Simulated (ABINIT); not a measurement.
The system is SiO2.

```
Si O
1.0
     4.91497    0.00000    0.00000
    -2.45748    4.25649    0.00000
     0.00000    0.00000    5.43130
Si O
3 6
Cartesian
  2.3047 0.0000 1.8104
  -1.1523 1.9959 3.6209
  1.3051 2.2606 0.0000
  2.7648 2.4969 4.7892
  3.2374 0.6137 2.9788
  1.3702 1.1459 1.1683
  -1.0873 3.1105 2.4525
  0.7800 3.6428 0.6421
  0.3073 1.7596 4.2630
```

The cell comes from a database or a generator and needn't be the stable form of this composition.

| Property | Result |
| --- | --- |
| Program | ABINIT 10.8.3 (patched build) |
| Task | relaxation of cell and atoms |
| Functional | LDA |
| Potentials or basis | JTH PAW LDA v2.0 |
| Cutoff | 626 eV |
| k mesh | 4 × 4 × 4 |
| Occupations | fermi-dirac, width 0.05 eV |
| Spin | no spin polarisation |

At the start: pressure -3.1 GPa; volume 12.63 Å³/atom.

Q: Where does the relaxation end?

A: Over 16 steps the energy falls by 2.2 meV/atom and the volume is 12.28 Å³/atom (-2.7 %); space group P3_121 (No. 152, to 0.05 Å).

The path:
```
step  energy change (eV)  largest force (eV/Å)  pressure (GPa)  volume (Å³)
   1              0.0000                0.1526           -3.10       113.63
   2             -0.0152                0.0336           -1.14       112.55
   3             -0.0175                0.0347           -0.02       111.94
   4             -0.0176                0.0329           -0.01       111.92
   5             -0.0183                0.0195           -0.01       111.67
   6             -0.0183                0.0195           -0.01       111.66
   7             -0.0197                0.0289           -0.11       110.82
   8             -0.0197                0.0155           -0.05       110.77
   9             -0.0198                0.0122            0.01       110.70
  10             -0.0198                0.0144            0.04       110.64
  11             -0.0199                0.0194            0.06       110.54
  12             -0.0199                0.0136            0.04       110.53
  13             -0.0199                0.0056            0.01       110.54
  14             -0.0199                0.0027            0.00       110.55
  15             -0.0199                0.0031           -0.01       110.56
  16             -0.0199                0.0024           -0.01       110.56
```

Final structure:
```xyz
9
Lattice="4.8752 0.0000 0.0000 -2.4376 4.2221 0.0000 0.0000 0.0000 5.3711" Properties=species:S:1:pos:R:3 pbc="T T T"
Si    2.2739    0.0000    1.7904
Si   -1.1369    1.9693    3.5807
Si    1.3007    2.2528    0.0000
O     2.7636    2.4810    4.7540
O     3.2044    0.5883    2.9636
O     1.3449    1.1528    1.1733
O    -1.0928    3.0692    2.4075
O     0.7668    3.6338    0.6171
O     0.3260    1.7411    4.1978
```

Caveat: the atomic spheres overlap.

Cost: the LDA cell relaxation behind this (9 atoms in its input) took 17 min of wall time on one thread of Arm Neoverse V1. The command was `abinit run.abi > log 2>&1`. The host was shared with other jobs.
